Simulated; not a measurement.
**Calculated gradients around a point defect for Cu2O with Rb replacing Cu**

Defect: Rb replacing Cu, neutral cell, 24 atoms; a supercell of Cu2O (cuprite type, Pn-3m) built from a COD entry, with the ions relaxed around the defect (PBE).

```cif
data_RbCu15O8
_symmetry_space_group_name_H-M 'R-3m:H'
_symmetry_Int_Tables_number 166
_cell_length_a 12.0491
_cell_length_b 12.0491
_cell_length_c 7.3785
_cell_angle_alpha 90.000
_cell_angle_beta 90.000
_cell_angle_gamma 120.000
loop_
_atom_site_label
_atom_site_type_symbol
_atom_site_symmetry_multiplicity
_atom_site_Wyckoff_symbol
_atom_site_fract_x
_atom_site_fract_y
_atom_site_fract_z
Rb Rb 3 a 0.0000 0.0000 0.0000
Cu2 Cu 9 e 0.6667 0.8333 0.3333
Cu5 Cu 18 h 0.9147 0.0853 0.3651
Cu6 Cu 18 f 0.2704 0.2704 0.0000
O17 O 6 c 0.0000 0.0000 0.6805
O18 O 18 h 0.6758 0.8379 0.0835
```

One atom of each set is listed; the run and its k-mesh use a cell of 24 atoms with edges of 7.38, 7.38, 7.38 Å.

Method: Kohn–Sham DFT, PBE, plane waves and PAW, scalar-relativistic, 420 eV cutoff, Γ-centred 3×3×3 k-points, Fermi–Dirac smearing 0.01 eV.

Conventions: |V_zz| ≥ |V_yy| ≥ |V_xx|, η = (V_xx − V_yy)/V_zz, C_Q = eQV_zz/h.

Moments used: Q(85Rb) = 276.0 mb; Q(17O) = -25.58 mb; Q(63Cu) = -220.0 mb.

The last gradient column comes from a run on the pure host: its own cell of 6 atoms at the same lattice, PBE, 8×8×8 k-points, ions relaxed with PBE. Small differences can come from the two k-meshes. Its pressure is 3 GPa.

Task: What gradients do the nuclei at and around the defect feel?

Result: The run is not spin-polarised.

| site | atoms alike | distance (Å) | V_zz (10²¹ V/m²) | η | C_Q (MHz) | V_zz (η) in the pure host |
| --- | --- | --- | --- | --- | --- | --- |
| Rb | 1 | 0.00 | -26.2 | 0.00 | -175 | Cu -5.30 (0.00) |
| O17 | 2 | 2.36 | -11.87 | 0.00 | 7.34 | 0.00 |
| Cu5 | 6 | 3.23 | -6.23 | 0.40 | 33.2 | -5.30 (0.00) |
| Cu6 | 6 | 3.26 | -5.75 | 0.31 | 30.6 | -5.30 (0.00) |
| O18 | 6 | 3.44 | 1.84 | 0.90 | -1.14 | 0.00 |
| Cu2 | 3 | 4.26 | -5.14 | 0.42 | 27.3 | -5.30 (0.00) |

Against the pure host, among the host's own atoms, the gradient tensor moves most on O17 at 2.36 Å, by 11.87 along its most changed direction (V_zz from 0.00 to -11.87); on Cu2, the farthest listed (4.26 Å), it moves by 1.27.

The impurity has 2 O at 2.36 Å, angle 180°.

The defect repeats with the cell of 24 atoms, so it feels its images. Cu2 lies about as near to a second image as to the first, so V_zz and η there (zeros too) aren't those beside a lone defect. The relaxation keeps the site symmetry -3m of the start, so the impurity can't leave its site, and an angle of 180° at it is imposed, not found; a start off the site could end lower. Semilocal functionals underestimate gradients at Cu(I) with two or three neighbours, in Cu₂O by a fifth to nearly a half. Without spin–orbit coupling (the program notes it for Rb) the gradients can shift by some per cent, and by up to a factor of two as the program warns. The cell keeps the host's lattice, and with the defect in it the PBE pressure is 10 GPa. Where η is near 1 the sign of V_zz means little.

Cost: of two timed runs behind this (inputs of 6 to 24 atoms), the shorter needed 25 s of wall time and the longer 4.6 min, on one thread of AMD EPYC 7R43 (Zen 3) or Arm Neoverse N1. Launch command: `dft run input.yaml --threads 1 --pin off --max-ram 3072MiB --backend cpu --events-out ev --progress --plain --runs-dir out`. The machines were shared, so the times are rough. The program was a development build.
